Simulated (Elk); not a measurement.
# Ta (Im-3m) in Elk: reference runs

Reference runs on Ta: the cell as given and a disturbed copy.

Program: Elk 11.2.3 (patched build). These are calculated values, not measurements. Logs are shortened: lines on timing, memory, paths and dates and some standing lists are left out, and cuts for length are marked.

## 1. The structure

The structure is cubic, space group Im-3m (No. 229). The conventional cell has a = 3.303 Å, b = 3.303 Å, c = 3.303 Å, α = 90.00°, β = 90.00°, γ = 90.00°. Around Ta (site symmetry m-3m) lie 8 Ta at 2.86 Å.

## 2. Single point, PBEsol

elk.in

```
tasks
  0
  33
  43
  53

xctype
  22

rgkmax
  10.0

gmaxvr
  20.0

lmaxapw
  10

lmaxo
  8

nrmtscf
  1.5

nxlo
  2

lorbcnd
  .true.

nempty
  8

epspot
  1e-06

epsengy
  1e-05

maxscl
  120

stype
  3

swidth
  0.001837466

tforce
  .true.

plot3d
  0 0 0
  1 0 0
  0 1 0
  0 0 1
  15 15 15

tshift
  .false.

sppath
  './'

avec
  -3.12046695507 3.12046695507 3.12046695507
  3.12046695507 -3.12046695507 3.12046695507
  3.12046695507 3.12046695507 -3.12046695507

atoms
  1
  'Ta.in'
  1
  0.0000000000 0.0000000000 0.0000000000   0.000 0.000 0.000

ngridk
  11 11 11
```

Ta.in

```
 'Ta'                                       : spsymb
 'tantalum'                                 : spname
  -73.0000                                  : spzn
   329847.8435                              : spmass
  0.234082E-06    2.5300    44.8877    700    : rminsp, rmt, rmaxsp, nrmt
  21                                        : nstsp
   1   0   1   2.00000  T                   : nsp, lsp, ksp, occsp, spcore
   2   0   1   2.00000  T
   2   1   1   2.00000  T
   2   1   2   4.00000  T
   3   0   1   2.00000  T
   3   1   1   2.00000  T
   3   1   2   4.00000  T
   3   2   2   4.00000  T
   3   2   3   6.00000  T
   4   0   1   2.00000  T
   4   1   1   2.00000  T
   4   1   2   4.00000  T
   4   2   2   4.00000  T
   4   2   3   6.00000  T
   4   3   3   6.00000  F
   4   3   4   8.00000  F
   5   0   1   2.00000  F
   5   1   1   2.00000  F
   5   1   2   4.00000  F
   5   2   2   3.00000  F
   6   0   1   2.00000  F
   1                                        : apword
    0.1500   0  F                           : apwe0, apwdm, apwve
   0                                        : nlx
   7                                        : nlorb
   0   2                                    : lorbl, lorbord
    0.1500   0  F                           : lorbe0, lorbdm, lorbve
    0.1500   1  F
   1   2                                    : lorbl, lorbord
    0.1500   0  F                           : lorbe0, lorbdm, lorbve
    0.1500   1  F
   2   2                                    : lorbl, lorbord
    0.1500   0  F                           : lorbe0, lorbdm, lorbve
    0.1500   1  F
   3   2                                    : lorbl, lorbord
    0.1500   0  F                           : lorbe0, lorbdm, lorbve
    0.1500   1  F
   3   2                                    : lorbl, lorbord
    0.1500   0  F                           : lorbe0, lorbdm, lorbve
   -0.8655   0  T
   0   2                                    : lorbl, lorbord
    0.1500   0  F                           : lorbe0, lorbdm, lorbve
   -2.6690   0  T
   1   2                                    : lorbl, lorbord
    0.1500   0  F                           : lorbe0, lorbdm, lorbve
   -1.3498   0  T
```

Potentials or basis: APW+lo converged.

On the command line:

```bash
$ OMP_NUM_THREADS=2 elk
```

INFO.OUT:

```text
┌─────────────────────────┐
│ Elk code version 11.2.3 │
└─────────────────────────┘

All units are atomic (Hartree, Bohr, etc.)

┌─────────────────────────────────────────────────┐
│ Ground-state run starting from atomic densities │
└─────────────────────────────────────────────────┘

Lattice vectors :
  -3.120466955       3.120466955       3.120466955
   3.120466955      -3.120466955       3.120466955
   3.120466955       3.120466955      -3.120466955

Reciprocal lattice vectors :
  0.4173029899E-16   1.006770044       1.006770044
   1.006770044      0.4173029899E-16   1.006770044
   1.006770044       1.006770044      0.4173029899E-16

Unit cell volume      :    121.5398665
Brillouin zone volume :    2.040895885

Muffin-tin inner radius fraction :   0.1000000000E-01

Nuclei treated as point charges

Species : 1 (Ta)
 parameters loaded from : Ta.in
 name : tantalum
 nuclear charge    :   -73.00000000
 electronic charge :    73.00000000
 atomic mass :    329847.8435
 muffin-tin radius :    2.530000000
 number of radial points in muffin-tin :   1049
 inner part over the whole radius :   0.9954742359E-02
 number on inner part of muffin-tin    :    758
 approximate nuclear radius :   0.1005189763E-03
 number of mesh points to nuclear radius :    409
 atomic positions (lattice), magnetic fields (Cartesian) :
  1 :   0.00000000  0.00000000  0.00000000    0.00000000  0.00000000  0.00000000

Total number of atoms per unit cell :    1
Total muffin-tin volume :    67.83442887
 ratio of muffin-tin to unit cell volume :   0.5581249250

Spin treatment :
 spin-unpolarised

Number of Bravais lattice symmetries :   48
Number of crystal symmetries         :   48
Crystal has inversion symmetry
Real symmetric eigensolver will be used

k-point grid :     11    11    11
k-point offset :    0.000000000       0.000000000       0.000000000
k-point set is reduced with full crystal symmetry group
Total number of k-points :       56

Muffin-tin radius times maximum |G+k| :    10.00000000
 using average radius
Maximum |G+k| for APW functions       :    3.952569170
Maximum (1/2)|G+k|²                   :    7.811401522
Maximum |G| for potential and density :    20.00000000
Constant for pseudocharge density :   13
 order of it for each species :   20
 order of it for pair densities of each species (exact exchange by exxq0 0: 22) :   19
Radial integration step length :    1

G-vector grid sizes :     35    35    35
Number of G-vectors :    16415

[... 50 lines left out ...]
 Coulomb potential           :     -26675.489988590
 nuclear-nuclear             :     -1553.7318077445
 electron-nuclear            :     -35926.338067606
 Madelung                    :     -19501.079968569
 xc potential                :     -411.38786484198
 exchange                    :     -307.73690372070
 correlation                 :     -4.9512493825352
 electron entropic           :    -0.36842138122425E-03
 total energy                :     -15621.925789434
[... 9 lines left out ...]
Charges :
 core                        :    46.00000000
 valence                     :    27.00000000
 interstitial                :    2.116525760
 muffin-tins (core leakage)
  species : 1 (Ta)
   atom 1                    :    70.88347424     (  0.4846369350E-06)
 total in muffin-tins        :    70.88347424
 total calculated charge     :    73.00007598
 total charge                :    73.00000000
 error                       :   0.7597793137E-04

┌─────────────────┐
│ Loop number : 2 │
└─────────────────┘

Energies :
 Fermi                       :     0.28436283233457
 sum of occupied eigenvalues :     -9557.2897911608
 electron kinetic            :      17529.563927967
 core electron kinetic       :      16945.309457866
 Coulomb                     :     -32838.974305044
 Coulomb potential           :     -26675.404518854
 nuclear-nuclear             :     -1553.7318077445
 electron-nuclear            :     -35926.721412885
 Madelung                    :     -19501.272045617
 xc potential                :     -411.44920027316
 exchange                    :     -307.74359944492
 correlation                 :     -4.9513057709552
 electron entropic           :    -0.36829073587006E-03
 total energy                :     -15622.105650584
[... 9 lines left out ...]
Charges :
 core                        :    46.00000000
 valence                     :    27.00000000
 interstitial                :    2.114868441
 muffin-tins (core leakage)
  species : 1 (Ta)
   atom 1                    :    70.88513156     (  0.4823697921E-06)
 total in muffin-tins        :    70.88513156
 total calculated charge     :    73.00007602
 total charge                :    73.00000000
 error                       :   0.7601599098E-04

RMS change in Kohn-Sham potential (target) :   0.1226808258     (  0.1000000000E-05)
Absolute change in total energy (target)   :   0.1798611495     (  0.1000000000E-04)

[... 13 loops left out; their totals and residuals stand in TOTENERGY.OUT and RMSDVS.OUT ...]

┌──────────────────┐
│ Loop number : 16 │
└──────────────────┘

Energies :
 Fermi                       :     0.47230931731951
 sum of occupied eigenvalues :     -9548.2269610063
 electron kinetic            :      17535.156564631
 core electron kinetic       :      16946.065817513
 Coulomb                     :     -32843.694286204
 Coulomb potential           :     -26671.242934995
 nuclear-nuclear             :     -1553.7318077445
 electron-nuclear            :     -35940.312988111
 Madelung                    :     -19508.072818706
 xc potential                :     -412.14059064173
 exchange                    :     -307.98752783522
 correlation                 :     -4.9532356430103
 electron entropic           :    -0.29234656885622E-03
 total energy                :     -15621.478777398
[... 9 lines left out ...]
Charges :
 core                        :    46.00000000
 valence                     :    27.00000000
 interstitial                :    2.013166353
 muffin-tins (core leakage)
  species : 1 (Ta)
   atom 1                    :    70.98683365     (  0.3923849832E-06)
 total in muffin-tins        :    70.98683365
 total calculated charge     :    73.00007578
 total charge                :    73.00000000
 error                       :   0.7578073081E-04

RMS change in Kohn-Sham potential (target) :   0.9558172470E-08 (  0.1000000000E-05)
Absolute change in total energy (target)   :   0.8811000953E-05 (  0.1000000000E-04)

Convergence targets achieved

┌──────────────────┐
│ Loop number : 17 │
└──────────────────┘

Energies :
 Fermi                       :     0.47230931763397
 sum of occupied eigenvalues :     -9548.2269611604
 electron kinetic            :      17535.156564585
 core electron kinetic       :      16946.065817443
 Coulomb                     :     -32843.694286216
 Coulomb potential           :     -26671.242934941
 nuclear-nuclear             :     -1553.7318077445
 electron-nuclear            :     -35940.312988209
 Madelung                    :     -19508.072818745
 xc potential                :     -412.14059080431
 exchange                    :     -307.98752783655
 correlation                 :     -4.9532356429493
 electron entropic           :    -0.29234656217590E-03
 total energy                :     -15621.478777457
[... 9 lines left out ...]
Charges :
 core                        :    46.00000000
 valence                     :    27.00000000
 interstitial                :    2.013166346
 muffin-tins (core leakage)
  species : 1 (Ta)
   atom 1                    :    70.98683365     (  0.3923839742E-06)
 total in muffin-tins        :    70.98683365
 total calculated charge     :    73.00007578
 total charge                :    73.00000000
 error                       :   0.7578073136E-04

┌──────────────────────────────┐
│ Self-consistent loop stopped │
└──────────────────────────────┘

Wrote STATE.OUT

Warning : forces can be off the total's slope at a low rgkmax or by a GGA

Forces :
 species :    1 (Ta)
  atom :    1
   Hellmann-Feynman          :     0.00000000    0.00000000   -0.00000000
   IBS                       :    -0.00000000   -0.00000000    0.00000000
   total force               :     0.00000000    0.00000000    0.00000000
   total magnitude           :     0.00000000
```

EQATOMS.OUT:

```text
Species :    1 (Ta)
 atom    1 is equivalent to atom(s)
   1
```

It took 22 s on 2 threads of Arm Neoverse V2, shared host; peak memory 0.09 GiB.

Results:

| Item | Value |
| --- | --- |
| Free energy | -425082.0927 eV |
| Band gap on the k mesh | none (metal or under the smearing width) |
| Density of states at the Fermi level | 0.85 states/eV per cell |

Levels at points of the mesh, in eV from the Fermi level:
| k point | band 11 | band 12 | band 13 | band 14 | band 15 | band 16 |
| --- | --- | --- | --- | --- | --- | --- |
| (0.00, 0.00, 0.00) | -18.73 | -7.91 | 0.72 | 0.72 | 0.72 | 3.99 |

 Spin-orbit coupling is left out, which matters for the levels of Ta.

## 3. Single point, PBEsol (cell strained at random at fixed volume)

elk.in

```
tasks
  0

xctype
  22

rgkmax
  10.0

gmaxvr
  20.0

lmaxapw
  10

lmaxo
  10

nrmtscf
  1.5

nxlo
  2

lorbcnd
  .true.

nempty
  8

epspot
  1e-06

epsengy
  1e-05

maxscl
  120

stype
  3

swidth
  0.001837466

tforce
  .true.

sppath
  './'

avec
  -3.06274338087 3.12683155266 3.07881739129
  3.20837890412 -3.07301593208 3.17063729395
  3.06595969473 3.07623224595 -3.02500177071

atoms
  1
  'Ta.in'
  1
  0.0019110000 -0.0235750000 -0.0041030000   0.000 0.000 0.000

ngridk
  11 11 11
```

Ta.in, as its differences from that of step 2:

```diff
@@ -4,3 +4,3 @@
    329847.8435                              : spmass
-  0.234082E-06    2.5300    44.8877    700    : rminsp, rmt, rmaxsp, nrmt
+  0.234082E-06    2.4800    44.8877    700    : rminsp, rmt, rmaxsp, nrmt
   21                                        : nstsp
```

Potentials or basis: APW+lo converged.

On the command line:

```bash
$ OMP_NUM_THREADS=2 elk
```

INFO.OUT:

```text
┌─────────────────────────┐
│ Elk code version 11.2.3 │
└─────────────────────────┘

All units are atomic (Hartree, Bohr, etc.)

┌─────────────────────────────────────────────────┐
│ Ground-state run starting from atomic densities │
└─────────────────────────────────────────────────┘

Lattice vectors :
  -3.062743381       3.126831553       3.078817391
   3.208378904      -3.073015932       3.170637294
   3.065959695       3.076232246      -3.025001771

Reciprocal lattice vectors :
 -0.2366344773E-01   1.004276477      0.9973007403
  0.9786055696     -0.9032713621E-02  0.9826700062
   1.001635077       1.012675250     -0.3206222073E-01

Unit cell volume      :    121.5398960
Brillouin zone volume :    2.040895390

Muffin-tin inner radius fraction :   0.1000000000E-01

[... 213 lines left out ...]
Absolute change in total energy (target)   :   0.8572531442E-05 (  0.1000000000E-04)

Convergence targets achieved

┌──────────────────┐
│ Loop number : 17 │
└──────────────────┘

Energies :
 Fermi                       :     0.47690268608181
 sum of occupied eigenvalues :     -9547.8640667368
 electron kinetic            :      17535.164891004
 core electron kinetic       :      16946.063757391
 Coulomb                     :     -32843.701079231
 Coulomb potential           :     -26670.887075818
 nuclear-nuclear             :     -1553.3307748943
 electron-nuclear            :     -35941.130097699
 Madelung                    :     -19508.257541322
 xc potential                :     -412.14188192220
 exchange                    :     -307.98842420236
 correlation                 :     -4.9532624616995
 electron entropic           :    -0.39032799657067E-03
 total energy                :     -15621.478265219
[... 9 lines left out ...]
Charges :
 core                        :    46.00000000
 valence                     :    27.00000000
 interstitial                :    2.176714982
 muffin-tins (core leakage)
  species : 1 (Ta)
   atom 1                    :    70.82328502     (  0.1107742108E-05)
 total in muffin-tins        :    70.82328502
 total calculated charge     :    72.99999734
 total charge                :    73.00000000
 error                       :   0.2660378257E-05

┌──────────────────────────────┐
│ Self-consistent loop stopped │
└──────────────────────────────┘

Wrote STATE.OUT

Warning : forces can be off the total's slope at a low rgkmax or by a GGA

Forces :
 species :    1 (Ta)
  atom :    1
   Hellmann-Feynman          :     0.00000000    0.00000000    0.00000000
   IBS                       :     0.00000000    0.00000000    0.00000000
   total force               :     0.00000000    0.00000000    0.00000000
   total magnitude           :     0.00000000
```

EQATOMS.OUT:

```text
Species :    1 (Ta)
 atom    1 is equivalent to atom(s)
   1
```

Run time: 4.2 min. Hardware: 2 threads of Arm Neoverse V2, shared host; peak memory 0.2 GiB.

What came out:

```yaml
Free_energy: -425082.0788 eV
Band_gap_on_the_k_mesh: none (metal or under the smearing width)
Density_of_states_at_the_Fermi_level: 1.27 states/eV per cell
```

 Spin-orbit coupling is left out, which matters for the levels of Ta.
